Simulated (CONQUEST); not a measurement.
SnS:

```
Sn S
1.0
     4.10122    0.00000    0.00000
     0.00000    4.10122    0.00000
     0.00000    0.00000    5.80000
Sn S
2 2
Direct
  0.00000 0.00000 0.50000
  0.50000 0.50000 0.00000
  0.00000 0.00000 0.00000
  0.50000 0.50000 0.50000
```

Measurements of this composition are mostly on another form, of space group No. 62.

| Item | Value |
| --- | --- |
| Program | CONQUEST 1.3 |
| Task | single point |
| Functional | PBE |
| Potentials or basis | PseudoDojo NC PBE, DZP, grid cutoff 120 Ha |
| k mesh | 7 × 7 × 5 |
| Occupations | fermi-dirac, width 0.05 eV |
| Spin | no spin polarisation |

On this cell: pressure 2.3 GPa; largest force zero by symmetry; band gap on the k mesh not listed.

The same run follows on a disturbed copy (atoms moved at random, drawn with an rms of 0.05 Å):

```xyz
4
Lattice="4.1012 0.0000 0.0000 0.0000 4.1012 0.0000 0.0000 0.0000 5.8000" Properties=species:S:1:pos:R:3 pbc="T T T"
Sn    0.0194    0.0087    2.9292
Sn    2.0700    2.0594    0.0292
S     0.0139    4.0692    0.0236
S     2.0645    2.0186    2.9236
```

Q: What changes?

A: The energy moves by +0.3 meV/atom; pressure 2.3 GPa; largest force 0.022 eV/Å; band gap on the k mesh 0.75 eV.

Forces on the atoms (eV/Å):
```
Sn   0.000 -0.018 -0.005
Sn   0.000 -0.018 -0.005
S    0.003  0.019 -0.011
S    0.003  0.019 -0.011
```

The forces don't sum to zero, so they hold noise of the program's grid.

Caveats: the box holds several primitive cells, so bands are folded and the points are those of the box's own zone; the basis of atomic orbitals isn't converged, which shifts pressures, moduli and gaps; spin-orbit coupling is left out, which moves the levels of the heavy elements (some runs); an odd mesh through Γ misses points on the zone boundary, where band edges often lie (some runs).

Two timed runs behind this (PBE single point) took 27 s of wall time each, on one thread of AMD EPYC 9B45 (Zen 5). Launch command: `Conquest`. The hosts were shared with other jobs.
